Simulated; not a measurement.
Calculated ³³S NMR of the central transition for RuS2

Cell: a Materials Project structure (computed, not necessarily an observed phase), atoms as given.

Space group Pa-3 (No. 205); a = 5.6306 Å.

```
site  Wyckoff  site symmetry       x       y       z
  Ru       4a           .-3.  0.0000  0.5000  0.5000
   S       8c            .3.  0.3882  0.1118  0.8882
```

One atom of each set is listed.

Computed with an electronic-structure code: DFT, PBEsol, plane waves and PAW, scalar-relativistic, collinear spin, 420 eV cutoff, Γ-centred 5×5×5 k-points, Fermi–Dirac smearing 0.02 eV. Start moments as typed (μB): 2 on each Ru, none on the rest.

³³S has I = 3/2 and Q = -69.40 mb (Pyykkö 2018); at 28.2 T its Larmor frequency is ν₀ = 92.3 MHz. Only the quadrupole interaction is simulated: positions count from each site's isotropic chemical shift, and shift anisotropy, dipolar and J coupling are left out.

(1) Give C_Q, η, the quadrupolar product P_Q = |C_Q|(1 + η²/3)^½, the second-order isotropic shift and the breadth of the pattern (static powder) for each S site.

Answers

(1) 

```csv
site,first shell,C_Q (MHz),η,P_Q (MHz),δ_QIS (ppm),breadth (kHz)
S,"1 S at 2.18 Å, 3 Ru at 2.36 Å",-23.9,0.00,23.9,-1673,804
```

δ_QIS = −(ν_Q²/30ν₀²)[I(I+1) − 3/4](1 + η²/3) × 10⁶ ppm with ν_Q = 3|C_Q|/[2I(2I−1)]; it falls as 1/B₀² in ppm, and the breadth as 1/B₀ in kHz.

An axis of threefold or higher order runs through S, so V_zz lies along it and η is zero. The structure holds S–S bonds (2.18 Å).

At this cell the principal stresses reach 5 GPa in size with PBEsol, which can matter for small gradients. The largest force is 0.3 eV/Å, so the atoms aren't at the calculated equilibrium and relaxing them would move these values. Without spin–orbit coupling (the program notes it for Ru) the gradients can shift by some per cent, and by up to a factor of two, as the program warns. The start moments die out, and the run ends without spin.

Cost: the run behind this (12 atoms in its input) needed 15 s on one thread of Intel Xeon 6975P-C (Granite Rapids). Launch command: `dft run input.yaml --threads 1 --pin off --max-ram 3072MiB --backend cpu --events-out ev --progress --plain --runs-dir out`. The host was shared, so the time is rough. The program was a development build.
